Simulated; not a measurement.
Crystal: YbSi2.

```
CELL_PARAMETERS angstrom
3.77100 0.00000 0.00000
-1.88550 3.26578 0.00000
0.00000 0.00000 4.09800
ATOMIC_POSITIONS crystal
Yb 0.00000 0.00000 0.00000
Si 0.66667 0.33333 0.50000
Si 0.33333 0.66667 0.50000
```

Below is the output of the program for this cell. Logs are shortened: lines on timing, memory, paths and dates and some standing lists are left out, and cuts for length are marked.

```text
Warning: where an SCF of this run starts from atoms to list the orders of its open shells, Yb (site 0, from 0) starts with 0.44 μB on its 4f shell and 0.44 μB on its 5d shell, in the place of the 1.00 μB that the deck gives it: its open shells can hold no more by Hund's first rule. To start from spheres of the given moment, type scf.initial_density.shell_occupations: []
Warning: RAYON_NUM_THREADS=2 ignored (pool sized by the plan → 2); use --threads N
Yb: projections on atomic orbitals take those of the free atom [Kr 4d10] 4f14 5s2 5p6 5d0 6s2, of charge +0.00 (hamiltonian.pseudopotentials.projection_atoms); the dataset's partial waves leave at most 1.5e-4 of an orbital's norm unspanned inside its sphere
scf.n_extra_bands = 7 over 16 filled bands (N_el = 32.0): the run solves 23 bands
Engine: dft, aarch64-unknown-linux-gnu
Pseudopotentials: kind: paw
Pseudopotential: Yb, paw, valence charge 24, recommended cutoff 420 eV (normal), Yb.paw
Pseudopotential: Si, paw, valence charge 4, recommended cutoff 420 eV (normal), Si.paw
Functional definition: PBEsol
  exchange = pbesol_x
  correlation = pbesol_c
Crystal: 3 atoms, lattice volume = 50.468 Å³
Basis set: ecut = 420 eV, 985 PW (Γ), exchange–correlation on 54×54×60 points (8 copies of the dense FFT grid, shifted against one another)
Bands: 23, of which v1, the nominal top of the filled ones, is band 16 counted from 1 (15 counted from 0)
Symmetry: 24 space group operations
Space group: P6/mmm (ITA 191), of the structure as read, at distance tolerance 3.7e-5 Å
Magnetic group: BNS 191.233 (UNI 1463), of the structure as read, at distance tolerance 3.7e-5 Å
k-points: 40 of 448
Non-local potential: Yb, projectors of the file, l = 0: 3, l = 1: 2, l = 2: 2, l = 3: 3
Non-local potential: Si, projectors of the file, l = 0: 2, l = 1: 2, l = 2: 2
PAW form: soft (Blöchl's): semilocal exchange-correlation on the pseudo side does not see the compensation charge
PAW frozen core: Yb, regenerated for the run's functional, and the local potential with it (the file was generated under x = pbe(κ = 0.804, μ = 0.2195149727645171), c = pbe(β = 0.06672455060314922))
PAW frozen core: Si, regenerated for the run's functional, and the local potential with it (the file was generated under x = pbe(κ = 0.804, μ = 0.2195149727645171), c = pbe(β = 0.06672455060314922))
PAW one-centre angular grid: Yb, 590 points (default); XC on 64 Gauss nodes
PAW one-centre angular grid: Si, 110 points (default); XC on 64 Gauss nodes
Initial density: superposition of atomic densities (chi_scale 0.1, normalization cell)
Starting moments: Σ|m| = 1 μB on 1 of 3 sites
[... 22 lines left out ...]
Magnetization: -0.0000 μB (16.0000 up, 16.0000 down)
Absolute magnetization: 0.0000 μB (∫|ρ↑−ρ↓|, with the PAW one-centre terms)
Spin contamination: 0.0000 ħ² per cell (⟨S²⟩ above its minimum at these occupations)
Per-site moments (μB) at R_I (Å): [(-3.950146101860997e-8, 1.2332679385000378), (4.487223751026536e-8, 0.8980899943635289), (4.4872237488777245e-8, 0.8980899943635289)]
Free energy (F): -14920.839759 eV
Harris-Foulkes:  -14920.839759 eV  (|F-HF|=1.55e-10)
Internal energy: -14920.830575 eV  (E = F + TS)
E sigma→0 (E₀):  -14920.835167 eV
Entropy (-TS):   -0.009185 eV (-3.062 meV/atom)
Fermi energy:    13.923175 eV
--- Per-component energies (eV) ---
  E_band       = 132.744154
  E_kinetic    = 454.668167
  E_local      = -6320.695139  (includes V_loc(G=0)·N_el)
  E_nonlocal   = 591.771144
  E_hartree    = 2796.114058
  E_xc         = -280.337690
  E_vxc        = -308.102887  (∫ρ·V_xc dr)
  E_paw        = -8226.543758  (= ΣΔE_a)
  E_vpaw       = 122.874963  (= ΣTr[D̂ρ^β])
  E_aug_tail   = 0.000014  (compensation charges beyond the density's cutoff)
  E_ewald      = -3936.999685
  E_core_change = 1.192315  (= ΣΔE_core)
  E_smearing   = -0.009185  (= −TS)
  E_closure    = 0.000000  (closes the sum)
  Σ components = -14920.839759   (vs F -14920.839759, Δ=0.00e0)
--- Forces (eV/Å), atoms counted from 1 ---
  atom   1  Yb    -0.00000000     0.00000000     0.00000000
  atom   2  Si     0.00000000     0.00000000     0.00000000
  atom   3  Si     0.00000000    -0.00000000     0.00000000
  max |Σ_I F_I| component: 3.24e-17 eV/Å
--- Stress (GPa, compression-positive) ---
       18.798227       0.000000      -0.000000
        0.000000      18.798227      -0.000000
       -0.000000      -0.000000      -3.804632
  P = ⅓ Tr σ = 11.2639 GPa (112.639 kbar)
--- Band table (eV; the first three rows and the last of 80) ---
  k-point 0 ↑: bands = ["-37.5097", "-9.9582", "-9.6862", "-9.6862", "0.6863", "10.7254", "10.7417", "10.7417", "12.2603", "12.9762", "13.0141", "13.0141", "13.1332", "13.1332", "13.3398", "13.3671", "14.9742", "15.5485", "15.5485", "17.9499", "17.9499", "18.5964", "18.7327"]
  k-point 1 ↑: bands = ["-37.5094", "-9.9866", "-9.6843", "-9.6843", "0.8545", "9.6116", "10.8177", "10.8177", "12.9551", "13.0105", "13.0263", "13.0263", "13.1608", "13.1608", "13.3672", "13.7933", "14.9406", "14.9406", "15.0547", "17.8729", "17.8729", "18.9319", "18.9319"]
  k-point 2 ↑: bands = ["-37.5086", "-10.0494", "-9.6801", "-9.6801", "1.2749", "8.1836", "11.0028", "11.0028", "13.0710", "13.0710", "13.0854", "13.0885", "13.2499", "13.2499", "13.3673", "14.1156", "14.1156", "15.2868", "15.3371", "16.6089", "16.6089", "18.9910", "20.8539"]
  k-point 39 ↓: bands = ["-37.4979", "-10.0033", "-9.8894", "-9.8191", "3.9723", "4.9279", "8.2107", "10.9480", "11.1514", "13.1381", "13.1645", "13.1800", "13.1841", "13.1959", "13.2235", "13.3377", "15.4144", "16.8502", "18.6162", "19.2423", "19.5578", "19.6958", "20.0560"]
```

Question: Write the input and the command behind it.

Answer: Band structure with PBEsol, collinear spin, ferromagnetic start. The files as run (others can give the same):

input.yaml
```yaml
crystal:
  lattice:
    - [3.771, 0.0, 0.0]
    - [-1.8855, 3.2657817977, 0.0]
    - [0.0, 0.0, 4.098]
  atoms:
    - { symbol: Yb, position: [0.0, 0.0, 0.0], spin: 1.0 }
    - { symbol: Si, position: [0.6666666667, 0.3333333333, 0.5] }
    - { symbol: Si, position: [0.3333333333, 0.6666666667, 0.5] }
hamiltonian:
  xc: pbesol
  pseudopotentials: { kind: paw }
magnetization:
  spin_polarized: true
kpoints:
  mp_grid: { grid: [8, 8, 7] }
  band_path:
    path:
      - [[0.0, 0.0, 0.0], [0.5, 0.0, 0.0], [0.3333333333, 0.3333333333, 0.0], [0.0, 0.0, 0.0], [0.0, 0.0, 0.5], [0.5, 0.0, 0.5], [0.3333333333, 0.3333333333, 0.5], [0.0, 0.0, 0.5]]
      - [[0.5, 0.0, 0.5], [0.5, 0.0, 0.0]]
      - [[0.3333333333, 0.3333333333, 0.0], [0.3333333333, 0.3333333333, 0.5]]
    npoints: 14
scf:
  occupations: { method: fermi_dirac, width: 0.05 }
  n_extra_bands: 7
output:
  forces: true
  stress: true
  eigenvalues: true
  fatbands: true
```

Potentials or basis: built-in PAW.
Run with:
```sh
$ dft run input.yaml --threads 2 --pin off --max-ram 5632MiB --backend cpu --events-out ev --progress --plain --runs-dir out
```

Caveat: spin-orbit coupling is left out, which moves the levels of the heavy elements; without U or exact exchange the f levels are misplaced, which can close gaps and shift moments and volumes; the PAW data sets come from PBE, with cores solved anew for the run's functional, which leaves a small shift of forces and pressure; the starting moments weren't kept.
